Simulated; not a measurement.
Runs of the program on Mn3Si. It takes space group Fm-3m (No. 225, cubic). The conventional cell has a = 5.722 Å, b = 5.722 Å, c = 5.722 Å, α = 90.00°, β = 90.00°, γ = 90.00°. Mn (site symmetry -43m) is surrounded by 4 Mn at 2.48 Å and 4 Si at 2.48 Å. Mn (site symmetry m-3m) is surrounded by 8 Mn at 2.48 Å. Si (site symmetry m-3m) has 8 Mn at 2.48 Å as nearest neighbours.

```tsv
task	fixed moment (μB)	cell	k mesh	target pressure (GPa)	gap on the mesh (eV)	pressure (GPa)	moment (μB)
single point	15.0	as given	7 × 7 × 7	-	-	88.5	15.00
relaxation of cell and atoms	-	relaxed	8 × 8 × 8	0	none	0.0	1.08
relaxation of cell and atoms	-	relaxed to 5 GPa	8 × 8 × 8	5	none	5.0	1.16
single point	3.0	as given	7 × 7 × 7	-	-	-19.5	3.00
relaxation of cell and atoms	-	relaxed to 10 GPa	8 × 8 × 8	10	none	10.0	(a)
```

Alike in all rows: level PBEsol; potentials or basis built-in PAW; spin collinear, ferromagnetic start; cutoff (eV) 420; smearing fermi-dirac 0.05 eV.

Task: Estimate the missing entries.

Result: (a) 1.27.

Caveats: the PAW data sets come from PBE, with cores solved anew for the run's functional, which leaves a small shift of forces and pressure; the plane-wave basis is chosen anew once the cell has moved, so the energies of steps on either side of that aren't comparable (some runs); the starting moments weren't kept (some runs); the total moment is fixed, so each spin has its own Fermi level (some runs); the thresholds are loose for stress (some runs); the pressure on the cell as given is tens of GPa (some runs).

A gap of «none» marks a metal or a gap under the smearing width.

Wall time of the runs with 4 atoms in the input: PBEsol single point (2 runs), 2.6 to 2.9 s each; PBEsol cell relaxation (3 runs), 20 to 25 s each. They ran on 2 threads of AMD EPYC 7R43 (Zen 3). Launch command: `dft run input.yaml --threads 2 --pin off --max-ram 5632MiB --backend cpu --events-out ev --progress --plain --runs-dir out`. This isn't a like-for-like benchmark. The hosts were shared, and the program was a development build.
